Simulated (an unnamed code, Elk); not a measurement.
## VIr: Fourier components of the all-electron density

```xyz
4
Lattice="2.8749 -3.3641 0.0000 2.8749 3.3641 0.0000 0.0000 0.0000 2.8192" Properties=species:S:1:pos:R:3 pbc="T T T"
V     1.7080    0.0000    0.0000
V     4.0419    0.0000    0.0000
Ir    2.8749    1.9072    1.4096
Ir    2.8749   -1.9072    1.4096
```

Atom numbers follow the list: V1, V2, Ir3, Ir4.

The conventional cell has a = 5.750 Å, b = 6.728 Å, c = 2.819 Å, α = 90.00°, β = 90.00°, γ = 90.00°. Around V (atom 1) lie 1 V at 2.33 Å and 8 Ir at 2.64 to 2.65 Å. Ir (atom 3) is surrounded by 8 V at 2.64 to 2.65 Å and 5 Ir at 2.82 to 2.91 Å.

The cell is the one relaxed in the Materials Project (mp-569250), not relaxed further here; entries there can be hypothetical.

Spin–orbit coupling is left out, though it moves levels of the heavy atoms by tenths of an eV or more.

Method: DFT, PBE, all-electron APW+lo, Dirac cores, scalar-relativistic bands in Elk 11.2.3 with local patches.

The runs use a Γ-centred 7×7×10 k mesh, Fermi–Dirac smearing of 0.0816 eV, R·Kmax = 8 on the mean sphere radius, lmax = 10, no spin polarisation; the unnamed code's LAPW agrees with Elk's plain run of this crystal in finding no gap (where the two part, Elk's levels and gaps are left out).

|F| is in electrons for the cell listed above (4 atoms), for atoms at rest (no thermal factor, no anomalous dispersion); h k l refer to that cell's reciprocal vectors, one member of each set of equal d and |F|.

```tsv
h k l	count	d (Å)	sin θ/λ (1/Å)	F modulus (e)
0 1 0	4	4.3711	0.114	18.24
1 -1 0	2	3.3641	0.149	88.82
1 1 0	2	2.8749	0.174	?
0 0 1	2	2.8192	0.177	98.43
0 1 -1	8	2.3692	0.211	36.44
2 0 0	4	2.1855	0.229	141.06
1 -1 -1	4	2.1608	0.231	146.09
2 -1 0	4	2.0894	0.239	82.21
1 1 1	4	2.0129	0.248	147.98
1 2 0	4	1.8433	0.271	47.40
2 0 1	8	1.7273	0.289	83.08
2 -2 0	2	1.6820	0.297	104.99
2 -1 1	8	1.6786	0.298	59.98
2 1 1	8	1.5428	0.324	2.90
3 0 0	4	1.4570	0.343	?
3 -1 0	4	1.4518	0.344	51.64
2 -2 1	4	1.4445	0.346	47.07
2 2 0	2	1.4375	0.348	118.53
0 0 2	2	1.4096	0.355	?
1 0 2	8	1.3416	0.373	15.00
```

**Question.** Fill in the row 0 0 2.

**Answer.** |F| = 133.18 e.

**Question.** Fill in the row 3 0 0.

**Answer.** |F| = 44.80 e.

**Question.** Fill in the row 1 1 0.

**Answer.** |F| = 104.93 e.

**Question.** What is F(000)?

**Answer.** The number of electrons in the cell, 200.

Wall times with 4 atoms in the input: unnamed code, 5.4 min, on one thread (processor not recorded). Time covers all that its run computed. The unnamed code was a development build.
